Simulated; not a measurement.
What does the program print for the nuclei with this input?

The cell is a Materials Project structure (computed, not necessarily an observed phase).

```yaml
crystal:
  lattice:
    - [5.092625, 0.0, 0.0]
    - [-0.724495, 5.211562, 0.0]
    - [-2.341523, -2.394901, 6.275074]
  atoms:
    - { symbol: Li, position: [0.74995, 0.393966, 0.313204] }
    - { symbol: Li, position: [0.25005, 0.606034, 0.686796] }
    - { symbol: Al, position: [0.0, 0.0, 0.0] }
    - { symbol: Al, position: [0.0, 0.0, 0.5] }
    - { symbol: H, position: [0.337852, 0.07085, 0.847473] }
    - { symbol: H, position: [0.662148, 0.92915, 0.152527] }
    - { symbol: P, position: [0.32716, 0.643139, 0.265247] }
    - { symbol: P, position: [0.67284, 0.356861, 0.734753] }
    - { symbol: O, position: [0.697469, 0.66566, 0.841458] }
    - { symbol: O, position: [0.302531, 0.33434, 0.158542] }
    - { symbol: O, position: [0.355114, 0.240227, 0.577373] }
    - { symbol: O, position: [0.644886, 0.759773, 0.422627] }
    - { symbol: O, position: [0.874567, 0.32357, 0.610135] }
    - { symbol: O, position: [0.125433, 0.67643, 0.389865] }
    - { symbol: O, position: [0.26392, 0.792517, 0.103765] }
    - { symbol: O, position: [0.73608, 0.207483, 0.896235] }
    - { symbol: O, position: [0.136044, 0.957713, 0.77436] }
    - { symbol: O, position: [0.863956, 0.042287, 0.22564] }
kpoints:
  mp_grid: { grid: [5, 5, 4] }
scf:
  occupations: { method: fermi_dirac, width: 0.02 }
hamiltonian:
  xc: pbe
  pseudopotentials: { kind: paw }
output:
  forces: true
  stress: true
  populations: true
  efg:
    quadrupole_moments_barn: { Li: -0.0401, Al: 0.1466, H: 0.00285783, O: -0.02558 }
    contact_densities: true
```

```sh
dft run input.yaml --threads 1 --pin off --max-ram 2560MiB --backend cpu --events-out ev --progress --plain --runs-dir out
```

Of the output, the block on the nuclei alone is shown; the set-up, the SCF iterations, energies, forces and stress are cut. One atom of each set with nearly equal values is shown.

```
--- PAW observables at the nuclei: V_zz in 10²¹ V/m², potentials from the cell's mean, atoms counted from 1 ---
  atom   1  Li V_zz =    +0.125640   η = 0.8890   by run symmetry: allowed   C_q = -0.1218 MHz
            electrostatic potential = -169.120205 V   contact ρ = 94.460515 e/Å³
  atom   3  Al V_zz =    -1.166832   η = 0.8360   by run symmetry: allowed   C_q = -4.1362 MHz
            electrostatic potential = -1226.378849 V   contact ρ = 10077.325888 e/Å³
  atom   4  Al V_zz =    -0.853825   η = 0.9971   by run symmetry: allowed   C_q = -3.0266 MHz
            electrostatic potential = -1226.454107 V   contact ρ = 10077.443916 e/Å³
  atom   5  H  V_zz =    +3.327561   η = 0.0823   by run symmetry: allowed   C_q = +0.2299 MHz
            electrostatic potential = -38.442012 V   contact ρ = 2.894447 e/Å³
  atom   7  P  V_zz =    -0.822398   η = 0.1434   by run symmetry: allowed
            electrostatic potential = -1489.081573 V   contact ρ = 16007.273758 e/Å³
  atom   9  O  V_zz =   +10.100760   η = 0.3544   by run symmetry: allowed   C_q = -6.2475 MHz
            electrostatic potential = -620.912977 V   contact ρ = 2155.241037 e/Å³
  atom  11  O  V_zz =   +10.387821   η = 0.0400   by run symmetry: allowed   C_q = -6.4251 MHz
            electrostatic potential = -620.880470 V   contact ρ = 2154.736096 e/Å³
  atom  13  O  V_zz =    +9.616533   η = 0.2440   by run symmetry: allowed   C_q = -5.9480 MHz
            electrostatic potential = -620.609350 V   contact ρ = 2155.175995 e/Å³
  atom  15  O  V_zz =    +9.903395   η = 0.2820   by run symmetry: allowed   C_q = -6.1255 MHz
            electrostatic potential = -620.864204 V   contact ρ = 2155.530043 e/Å³
  atom  17  O  V_zz =   +10.218551   η = 0.7926   by run symmetry: allowed   C_q = -6.3204 MHz
            electrostatic potential = -620.587210 V   contact ρ = 2154.359387 e/Å³
```

The run took 40 s of wall time (39 s of CPU time) and 0.73 GiB at its peak, on 1 thread of Intel Xeon Platinum 8375C CPU @ 2.90GHz (Ice Lake) (x86_64; 48 cores open to the job, memory cap 2.5 GiB, no GPU), a shared host with a load of 0.5 a core.

The largest force is 0.3 eV/Å, so the atoms aren't at the calculated equilibrium and relaxing them would move these values. With these PAW files V_zz is typically within 2 to 3 % of all-electron values, but misses above 10 % occur on Li.
